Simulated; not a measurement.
**Does relaxation matter for the field gradients of HgTe with Se replacing Te?**

Start: a supercell of HgTe (space group P3_121) built from a Materials Project structure (computed, not necessarily an observed phase), with all atoms left at the host's positions.

```cif
data_Hg12Te11Se
_symmetry_space_group_name_H-M 'C2'
_symmetry_Int_Tables_number 5
_cell_length_a 16.1269
_cell_length_b 9.3109
_cell_length_c 10.4232
_cell_angle_alpha 90.000
_cell_angle_beta 90.000
_cell_angle_gamma 90.000
loop_
_atom_site_label
_atom_site_type_symbol
_atom_site_symmetry_multiplicity
_atom_site_Wyckoff_symbol
_atom_site_fract_x
_atom_site_fract_y
_atom_site_fract_z
Hg1 Hg 2 a 0.0000 0.8419 0.0000
Hg2 Hg 4 c 0.2500 0.5919 0.0000
Hg4 Hg 2 a 0.0000 0.3419 0.0000
Hg5 Hg 4 c 0.1710 0.8290 0.6667
Hg6 Hg 4 c 0.4210 0.5790 0.6667
Hg7 Hg 4 c 0.9210 0.5790 0.6667
Hg8 Hg 4 c 0.1710 0.3290 0.6667
Se Se 2 b 0.0000 0.7572 0.5000
Te14 Te 4 c 0.2500 0.5072 0.5000
Te16 Te 2 b 0.0000 0.2572 0.5000
Te17 Te 4 c 0.1286 0.8714 0.1667
Te18 Te 4 c 0.3786 0.6214 0.1667
Te19 Te 4 c 0.8786 0.6214 0.1667
Te20 Te 4 c 0.1286 0.3714 0.1667
```

One atom of each set is listed; the run and its k-mesh use a cell of 24 atoms with edges of 9.31, 9.31, 10.42 Å.

Computed with an electronic-structure code: DFT, PBE, plane waves and PAW, scalar-relativistic, 420 eV cutoff, Γ-centred 3×3×2 k-points, Fermi–Dirac smearing 0.01 eV.

The largest force at the start is 0.86 eV/Å. Relaxing the ions at fixed cell moves them by 0.096 Å at most (atom 10, Hg) and 0.047 Å rms. End positions:

Hg1 (0.0000, 0.1606, 0.0000)
Hg2 (0.7505, 0.4093, 0.9981)
Hg4 (0.0000, 0.6561, 0.0000)
Hg5 (0.8312, 0.1719, 0.6641)
Hg6 (0.5789, 0.4220, 0.6655)
Hg7 (0.0755, 0.4158, 0.6609)
Hg8 (0.8297, 0.6709, 0.6678)
Se (0.0000, 0.2509, 0.5000)
Te14 (0.7492, 0.4911, 0.5008)
Te16 (0.0000, 0.7408, 0.5000)
Te17 (0.8711, 0.1320, 0.1692)
Te18 (0.6199, 0.3790, 0.1636)
Te19 (0.1189, 0.3805, 0.1683)
Te20 (0.8722, 0.6233, 0.1710)

```
site  moved (Å)                                               first shell before                                                first shell after  V_zz before (10²¹ V/m²)  η before
 Hg1      0.024                  2 Te at 2.72 Å, angle 168°; also 2 Te at 3.33 Å                  2 Te at 2.74 Å, angle 169°; also 2 Te at 3.31 Å                    -41.8      0.09
 Hg4      0.019                  2 Te at 2.72 Å, angle 168°; also 2 Te at 3.33 Å                  2 Te at 2.74 Å, angle 167°; also 2 Te at 3.31 Å                    -41.5      0.09
 Hg5      0.045  2 Te at 2.72 Å, angle 168°; also 1 Te at 3.33 Å, 1 Se at 3.33 Å                  2 Te at 2.73 Å, angle 168°; also 1 Se at 3.30 Å                    -42.8      0.14
 Hg6      0.016                  2 Te at 2.72 Å, angle 168°; also 2 Te at 3.33 Å                  2 Te at 2.73 Å, angle 169°; also 1 Te at 3.30 Å                    -41.9      0.10
 Hg7      0.096  1 Te at 2.72 Å, 1 Se at 2.72 Å, angle 168°; also 2 Te at 3.33 Å  1 Se at 2.58 Å, 1 Te at 2.74 Å, angle 169°; also 1 Te at 3.30 Å                    -36.1      0.11
 Hg8      0.016                  2 Te at 2.72 Å, angle 168°; also 2 Te at 3.33 Å             2 Te at 2.74 Å, angle 168°; also 2 Te at 3.30–3.32 Å                    -41.6      0.10
  Se      0.075                  2 Hg at 2.72 Å, angle 105°; also 2 Hg at 3.33 Å                                       2 Hg at 2.58 Å, angle 107°                    -26.9      0.47
Te14      0.022                  2 Hg at 2.72 Å, angle 105°; also 2 Hg at 3.33 Å             2 Hg at 2.73–2.74 Å, angle 104°; also 1 Hg at 3.30 Å                    -37.0      0.59
Te16      0.019                  2 Hg at 2.72 Å, angle 105°; also 2 Hg at 3.33 Å                  2 Hg at 2.73 Å, angle 104°; also 2 Hg at 3.32 Å                    -36.8      0.58
Te19      0.047                  2 Hg at 2.72 Å, angle 105°; also 2 Hg at 3.33 Å        2 Hg at 2.73–2.74 Å, angle 104°; also 2 Hg at 3.30–3.31 Å                    -37.3      0.59
```

**Question.** How do the gradients change?

**Answer.** 

| site | V_zz after | η after | change of V_zz |
| --- | --- | --- | --- |
| Hg1 | -39.9 | 0.10 | +1.84 |
| Hg4 | -39.3 | 0.07 | +2.26 |
| Hg5 | -42.2 | 0.14 | +0.63 |
| Hg6 | -41.1 | 0.12 | +0.75 |
| Hg7 | -40.5 | 0.11 | -4.48 |
| Hg8 | -39.5 | 0.09 | +2.10 |
| Se | -26.4 | 0.57 | +0.48 |
| Te14 | -38.0 | 0.57 | -1.02 |
| Te16 | -36.6 | 0.54 | +0.17 |
| Te19 | -37.1 | 0.55 | +0.27 |

The largest change of V_zz is on Hg7, from -36.1 to -40.5. In per cent, |V_zz| changes by -5 to +12 on Hg, -2 on Se, -1 to +3 on Te (all sites that start above 0.5). The table leaves out 4 of the 14 sites, with |V_zz| up to 41.50; their tensors move by 1.67 at most along any direction. The statements above cover all sites. The host's own positions weren't relaxed first, so part of the change far from the defect can be the host's relaxation.

The defect repeats with the cell of 24 atoms, so it feels its images: sites between two images don't show the values beside a lone defect, and zeros or small values of η there can come from the images' arrangement. Hg and Te carry a gradient in the pure host already, so the values there aren't the defect's effect alone. Spin–orbit coupling is left out, which by the program's warning shifts gradients at and beside heavy atoms such as Hg by some per cent, and by up to a factor of two.
Before: The neighbours have not yet relaxed around the defect (largest force 0.86 eV/Å), so a real crystal will differ.
After: The relaxation keeps the site symmetry 2 of the start, so the impurity can move only along its axis; a start off the site could end lower.

Timing: of two timed runs behind this (inputs of 24 atoms), the shorter took 42 s of wall time and the longer 1.7 min, on 4 threads of Intel Xeon 6975P-C (Granite Rapids). Launch command: `dft run input.yaml --threads 4 --pin off --max-ram 8192MiB --backend cpu --events-out ev --progress --plain --runs-dir out`. The machines were shared, so the times are rough. The program was a development build.
